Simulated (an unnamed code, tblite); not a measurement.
## A script for AgI (GFN2-xTB)

These are simulated results from tblite 0.8.0, not measurements. The cell began as a database structure and was relaxed with r2SCAN+rVV10 in plane waves (unnamed code). All runs are without spin polarisation.

Space group P4/nmm (No. 129), tetragonal; conventional cell a = 4.395 Å, c = 6.431 Å, 31.06 Å³ an atom. Ag has 4 I at 2.89 Å; I has 4 Ag at 2.89 Å.

tblite solves periodic systems at the zone centre alone, so the script builds a cluster of 2×2×2 conventional cells (32 atoms), which folds in a coarse mesh of k points.

run.py reads:

```python
import json
from ase import Atoms
from ase.build import make_supercell
from ase.units import Bohr, GPa, Hartree
from tblite.interface import Calculator

atoms = Atoms(['Ag', 'Ag', 'I', 'I'],
              cell=[[4.395328, 0.0, 0.0], [0.0, 4.395328, 0.0], [0.0, 0.0, 6.431393]],
              scaled_positions=[[-0.0, 0.0, -0.0], [0.5, 0.5, -0.0], [0.0, 0.5, 0.70862], [0.5, 0.0, 0.29138]],
              pbc=True)
cluster = make_supercell(atoms, [[2, 0, 0], [0, 2, 0], [0, 0, 2]])
calc = Calculator('GFN2-xTB', cluster.numbers, cluster.positions / Bohr, lattice=cluster.cell[:] / Bohr, periodic=cluster.pbc)
calc.set('temperature', 0.02 / Hartree)
calc.set('max-iter', 150)
res = calc.singlepoint()
levels = res.get('orbital-energies') * Hartree
nv = round(res.get('orbital-occupations').sum() / 2)
cells = len(cluster) // len(atoms)
out = {'energy_per_cell': res.get('energy') * Hartree / cells, 'homo': levels[nv - 1], 'lumo': levels[nv],
       'stress': (-res.get('virial') * Hartree / cluster.get_volume() / GPa).tolist(), 'charges': res.get('charges')[:len(atoms)].tolist(), 'electrons': 2 * nv / cells}
json.dump(out, open('results.json', 'w'))
for key, value in out.items():
    print(key, value)
```

Command: `python run.py`.

Output:

```
------------------------------------------------------------
  cycle        total energy    energy error   density error
------------------------------------------------------------
      1     -124.8419432124  -1.2505597E+02   3.4523883E-01
      2     -125.3785811410  -5.3663793E-01   2.8015879E-01
      3     -125.3857776933  -7.1965523E-03   1.2821954E-01
      4     -125.3967653444  -1.0987651E-02   2.3118725E-02
      5     -125.3967936005  -2.8256095E-05   3.2517169E-03
      6     -125.3967977743  -4.1737495E-06   1.3757096E-03
      7     -125.3967993870  -1.6127288E-06   2.2664635E-04
      8     -125.3967994178  -3.0829227E-08   3.9717065E-05
      9     -125.3967994255  -7.6085200E-09   1.1031009E-05
------------------------------------------------------------

energy_per_cell -426.5275894232808
homo -10.227180363938274
lumo -5.483655864270429
stress [[4.001841111189867, -1.0806385040254423e-08, -1.6576683543079907e-08], [-1.0806385018378222e-08, 4.001841111189587, 1.6577066841814253e-08], [-1.6576683604173985e-08, 1.6577066828785662e-08, 2.680374924730045]]
charges [0.12736161958998482, 0.12736265993122475, -0.1273510439951881, -0.12735043395494916]
electrons 36.0
```

The cycle table is in hartree for the whole cluster, and the lines after it are in eV (the energy for one cell). The printed stress is in GPa and positive in compression, and the pressure is its mean diagonal.

GFN2-xTB gives a gap of 4.74 eV. On the same cell, plane-wave PBE (unnamed code, 6×6×4 k points and the special points) gives a gap of 1.34 eV and r2SCAN a gap of 1.79 eV; on shared hosts these took about 10 and 26 core-seconds on the 4-atom cell. Spin-orbit coupling, left out in all these runs, can cut or reorder the gap by tenths of an eV, up to about 1 eV with Pb or Bi. xTB was fitted to molecules, so gaps, charges and pressures of solids can be far off, and the gap also depends on the size of the cluster.

The same script was run on cells scaled at fixed shape and fractional coordinates:

```
volume (Å³/atom)  energy (meV/atom)  pressure (GPa, positive in compression)  gap (eV)
           27.33              174.3                                    12.40      4.53
           29.20               61.5                                     7.31      4.68
           31.06                0.0                                     3.56      4.74
           32.93              -25.7                                     0.95      4.75
           34.79              -25.9                                    -0.92      4.70
```

A Birch-Murnaghan fit puts the minimum at 33.85 Å³/atom, 9.0 % above the given cell, with a bulk modulus of 33.2 GPa at fixed shape.

xTB was fitted mostly to molecules, and a small cluster samples few k points, so gaps, pressures and kinks along a curve can be far from a solid's.

No spin-orbit coupling is included; it can move band edges with weight on the heavy atoms by tenths of an eV.
